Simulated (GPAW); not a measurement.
# AlAs (F-43m) in GPAW: notebook, part 3 of 3

GPAW 26.7.0. Earlier steps stand in the parts before.

### 4 Band structure, LDA

run.py

```python
from ase.dft.bandgap import bandgap
from ase.io import read, write
from ase.units import GPa
from gpaw import GPAW, PW, setup_paths

setup_paths.insert(0, '.')

atoms = read('AlAs.cif')

calc = GPAW(mode=PW(600),
            xc='LDA',
            kpts={'size': (8, 8, 8), 'gamma': True},
            occupations={'name': 'fermi-dirac', 'width': 0.05},
            nbands=11,
            convergence={'density': 1e-05, 'energy': 1e-05},
            maxiter=150,
            txt='gpaw.txt')
atoms.calc = calc
energy = atoms.get_potential_energy()
forces = atoms.get_forces()
stress = atoms.get_stress()
calc.write('gs.gpw')
write('result.traj', atoms)
print(f'Energy: {energy:.6f} eV')
print('Forces (eV/A):')
print(forces.round(4))
print('Stress (GPa):', (stress / GPa).round(3))
print('Fermi level:', round(calc.get_fermi_level(), 4), 'eV')
print(f'Gap: {bandgap(calc)[0]:.4f} eV, direct: {bandgap(calc, direct=True)[0]:.4f} eV')

path = atoms.cell.bandpath('GXWKGLUWLK,UX', npoints=80, eps=1e-4)
bs_calc = calc.fixed_density(kpts=path, symmetry='off', nbands=21,
                             convergence={'bands': 'CBM+6.0', 'eigenstates': 1e-6}, txt='bands.txt')
bs = bs_calc.band_structure()
bs.write('bs.json')
print(f'Gap on the path: {bandgap(bs_calc)[0]:.4f} eV')
```

AlAs.cif

```cif
data_AlAs
_cell_length_a 4.00279007
_cell_length_b 4.00279007
_cell_length_c 4.00279007
_cell_angle_alpha 60.00000000
_cell_angle_beta 60.00000000
_cell_angle_gamma 60.00000000
_space_group_name_H-M_alt 'P1'
_space_group_name_Hall 'P 1'
_space_group_IT_number 1
loop_
_space_group_symop_operation_xyz
'x,y,z'
loop_
_atom_site_label
_atom_site_type_symbol
_atom_site_symmetry_multiplicity
_atom_site_Wyckoff_symbol
_atom_site_fract_x
_atom_site_fract_y
_atom_site_fract_z
_atom_site_occupancy
As1 As 1 a 0.7500000000 0.7500000000 0.7500000000 1
Al1 Al 1 a 0.0000000000 0.0000000000 0.0000000000 1
```

Potentials or basis: PAW data sets generated in the run's folder for this functional, pw.

Run with:

```console
$ gpaw-setup -f LDA Al As
$ OMP_NUM_THREADS=1 python run.py
```

gpaw.txt:

```text
__  _  _
 | _ |_)|_||  |
 |__||  | ||/\| - 26.7.0

Input parameters:
  mode=PW(ecut=600.0),
  convergence={'density': 1e-05, 'energy': 1e-05},
  kpts=MonkhorstPack(size=(8, 8, 8), gamma=True),
  maxiter=150,
  nbands=11,
  occupations=Occupations(name='fermi-dirac', width=0.05),
  xc=XC(name='LDA')

Diagonalizing LCAO Hamiltonian
Converting LCAO to pw mode

                         As

       Al

Atoms  # Å, Bohr magnetons
|   | symbol |        x |        y |        z |    initial magnetic moments |
|---|--------|----------|----------|----------|-----------------------------|
| 0 |     As | 6.004185 | 3.466518 | 2.451198 | ( 0.0000,  0.0000,  0.0000) |
| 1 |     Al | 0.000000 | 0.000000 | 0.000000 | ( 0.0000,  0.0000,  0.0000) |

Unit cell  # Å
| periodic |        x |        y |        z |  lengths |    angles |
|----------|----------|----------|----------|----------|-----------|
|      yes | 4.002790 | 0.000000 | 0.000000 | 4.002790 | 60.000000 |
|      yes | 2.001395 | 3.466518 | 0.000000 | 4.002790 | 60.000000 |
|      yes | 2.001395 | 1.155506 | 3.268264 | 4.002790 | 60.000000 |

Number of symmetries: 24
Symmetry operations  # r_c * U_cc + t_c -> r_c
|    | kind |            matrix            |
|----|------|------------------------------|
|  0 |  E   |  1, 0, 0,  0, 1, 0,  0, 0, 1 |
|  1 |  σ   |  1, 0, 0,  0, 0, 1,  0, 1, 0 |
|  2 |  σ   |  1, 0,-1,  0, 1,-1,  0, 0,-1 |
|  3 |  C3  |  1, 0,-1,  0, 0,-1,  0, 1,-1 |
|  4 |  C3  |  1,-1, 0,  0,-1, 1,  0,-1, 0 |
|  5 |  σ   |  1,-1, 0,  0,-1, 0,  0,-1, 1 |
|  6 |  σ   |  0, 1, 0,  1, 0, 0,  0, 0, 1 |
|  7 |  C3  |  0, 1, 0,  0, 0, 1,  1, 0, 0 |
|  8 |  C2  |  0, 1,-1,  1, 0,-1,  0, 0,-1 |
|  9 |  S4  |  0, 1,-1,  0, 0,-1,  1, 0,-1 |
| 10 |  C3  |  0, 0, 1,  1, 0, 0,  0, 1, 0 |
| 11 |  σ   |  0, 0, 1,  0, 1, 0,  1, 0, 0 |
| 12 |  S4  |  0, 0,-1,  1, 0,-1,  0, 1,-1 |
| 13 |  C3  |  0, 0,-1,  0, 1,-1,  1, 0,-1 |
| 14 |  S4  |  0,-1, 1,  1,-1, 0,  0,-1, 0 |
| 15 |  C2  |  0,-1, 1,  0,-1, 0,  1,-1, 0 |
| 16 |  C3  |  0,-1, 0,  1,-1, 0,  0,-1, 1 |
| 17 |  S4  |  0,-1, 0,  0,-1, 1,  1,-1, 0 |
| 18 |  S4  | -1, 1, 0, -1, 0, 1, -1, 0, 0 |
| 19 |  C3  | -1, 1, 0, -1, 0, 0, -1, 0, 1 |
| 20 |  C3  | -1, 0, 1, -1, 1, 0, -1, 0, 0 |
| 21 |  S4  | -1, 0, 1, -1, 0, 0, -1, 1, 0 |
| 22 |  σ   | -1, 0, 0, -1, 1, 0, -1, 0, 1 |
| 23 |  C2  | -1, 0, 0, -1, 0, 1, -1, 1, 0 |

BZ-sampling:
  Number of BZ points: 512
  Number of IBZ points: 29

  Monkhorst-Pack size: [8, 8, 8]
  Monkhorst-Pack shift: [0.0625, 0.0625, 0.0625]

K-points  # in reciprocal-cell coordinates
|     |                                coordinates |     weight |
[... 62 lines left out ...]
  Al:
    name:    Aluminium
    Z:       13.0
    valence: 3
    core:    10
    charge:  0.0  # [|e|]
    compensation charges:
      type: gauss
      rc: 0.34  # [Å]
      lmax: 2
    cutoffs:
      filter: 1.91  # [Å]
      core: 2.36  # [Å]
    projectors
    | kind |    occ | energy [eV] | rcut [Å] |
    |------|--------|-------------|----------|
    |   3s |  2.000 |      -7.829 |    1.085 |
    |   3p |  1.000 |      -2.783 |    1.085 |
    |    s |        |      19.382 |    1.085 |
    |    p |        |      24.428 |    1.085 |
    |    d |        |       0.000 |    1.085 |

    Using partial waves for Al as LCAO basis

Reference energy: -67998.329129  # eV

eigensolver:
  PPCG
  Converge bands: occupied
  niter=2

density mixing:
  MSR1-Mixer
  Pratt-step length: 0.05
  Maximum mixing coefficient: 0.75
  Old densities: 10
  SVD Regularization: 0.005
  Good broyden scale: 1.0
  Trust region scale: 1.0
  Backstep threshold: 4.0
  History deletion threshold: 6.0
  Fourier metric: weight=20.0, sigma=0.015

occupation numbers:
  Fermi-Dirac:
    width: 0.0500  # eV

poisson solver:
  ecut: 4800.0  # eV

xc functional:
  name: None

convergence criteria:
[... 6 lines left out ...]
|iter     | |      energy | eigst |  dens |
|---------|-|-------------|-------|-------|
|iter:   1| |  -10.713335 | -0.41 |       |
|iter:   2| |  -10.678896 | -2.65 | -0.82 |
|iter:   3| |  -10.507054 | -2.09 | -0.85 |
|iter:   4| |  -10.504066 | -3.65 | -1.49 |
|iter:   5| |  -10.503842 | -4.71 | -2.06 |
|iter:   6| |  -10.503833 | -6.08 | -2.84 |
|iter:   7| |  -10.503833c| -7.65c| -3.74 |
|iter:   8| |  -10.503833c| -7.69c| -4.16 |
|iter:   9| |  -10.503833c| -9.04c| -5.48c|

Converged in 9 steps
Energy contributions relative to reference atoms: (reference = -67998.329129)

Energy contributions:
  Kinetic:          19.564024
  Coulomb:         -17.491133
  Zero:             -0.008106
  External:          0.000000
  Xc:              -12.568618
  Entropy:          -0.000000
  Spinorbit:         0.000000
  ----------------------------
  Free energy:     -10.503833
  Extrapolated:    -10.503833

dipole moment: (-9.110917, -5.260190, -3.719516)  # |e|*Ang

Fermi level: 4.746
Eigenvalues  # (at kpt = [0.000, 0.000, 0.000])
| band index |      eig [eV] | occ [0-2] |
|------------|---------------|-----------|
|          0 |        -7.840 |     2.000 |
|          1 |         4.067 |     2.000 |
|          2 |         4.067 |     2.000 |
|          3 |         4.067 |     2.000 |
|          4 |         5.936 |     0.000 |
|          5 |         8.329 |     0.000 |
|          6 |         8.329 |     0.000 |
|          7 |         8.329 |     0.000 |
|          8 |        12.735 |     0.000 |
|          9 |        13.141 |     0.000 |
|         10 |        13.141 |     0.000 |

Gap: 1.343 eV
Transition (v -> c):
  (s=0, k=0, n=3, [0.00, 0.00, 0.00]) -> (s=0, k=24, n=4, [0.50, 0.50, 0.00])
Direct/indirect transitions are different
Direct gap: 1.869 eV
Transition at: (s=0, k=0, n=3, [0.00, 0.00, 0.00])

Forces  # eV/Ang
|        x |        y |       z |
|----------|----------|---------|
| -0.00000 | -0.00000 | 0.00000 |  # As   0
| -0.00000 | -0.00000 | 0.00000 |  # Al   1

Stress tensor  # eV/Ang^3
|         x |         y |         z |
|-----------|-----------|-----------|
|  0.005978 | -0.000000 | -0.000000 |
| -0.000000 |  0.005978 | -0.000000 |
| -0.000000 | -0.000000 |  0.005978 |

# Writing to gs.gpw (mode='')
```

stdout:

```text
Energy: -10.503833 eV
Forces (eV/A):
[[-0. -0.  0.]
 [-0. -0.  0.]]
Stress (GPa): [ 0.958  0.958  0.958 -0.    -0.    -0.   ]
Fermi level: 4.7458 eV
Gap: 1.3429 eV, direct: 1.8694 eV
Gap on the path: 1.3429 eV
```

Results:

- Free energy: -10.5038 eV
- Pressure: -1.0 GPa
- Band gap on the k mesh: 1.34 eV, indirect (least direct gap 1.87 eV)
- Band gap along the path: 1.34 eV, indirect (least direct gap 1.87 eV)

Levels at the corners of the path, in eV from the valence-band top:
```csv
point,band 1,band 2,band 3,band 4,band 5,band 6,band 7,band 8,band 9
Γ,-11.91,0.00,0.00,0.00,1.87,4.26,4.26,4.26,8.67
X,-9.95,-5.45,-2.17,-2.17,1.34,2.20,10.23,10.23,11.58
W,-9.92,-5.10,-3.20,-2.84,4.26,5.58,5.63,5.99,10.51
K,-9.98,-5.19,-3.43,-1.80,2.15,4.90,8.13,8.23,8.65
Γ,-11.91,0.00,0.00,0.00,1.87,4.26,4.26,4.26,8.67
L,-10.50,-5.59,-0.82,-0.82,2.02,4.65,4.65,7.62,11.01
U,-9.98,-5.19,-3.43,-1.80,2.15,4.90,8.13,8.23,8.65
W,-9.92,-5.10,-3.20,-2.84,4.26,5.58,5.63,5.99,10.51
L,-10.50,-5.59,-0.82,-0.82,2.02,4.65,4.65,7.62,11.01
K,-9.98,-5.19,-3.43,-1.80,2.15,4.90,8.13,8.23,8.65
U,-9.98,-5.19,-3.43,-1.80,2.15,4.90,8.13,8.23,8.65
X,-9.95,-5.45,-2.17,-2.17,1.34,2.20,10.23,10.23,11.58
```

### 5 Summary

```tsv
task	level	potentials or basis	band path	band points	V0 of scaled cells (Å³/atom)	B0 (GPa)
equation of state	RPBE+D4	the program's PAW data sets (release 1.2.1) made for this functional, pw	-	-	22.46	75
equation of state	optPBE-vdW	GPAW PAW data sets (gpaw-data 1.2.1), pw	-	-	23.87	65
band structure	LDA	PAW data sets generated in the run's folder for this functional, pw	GXWKGLUWLK,UX	80	-	-
```

Alike in all rows: no spin polarisation; cell as given; k mesh 8 × 8 × 8; cutoff (eV) 600; smearing fermi-dirac 0.05 eV.

Caveats: the PAW data sets were made with another functional, which shifts forces and pressure a little (some runs).

Absolute energies hang on the potentials; compare differences alone.
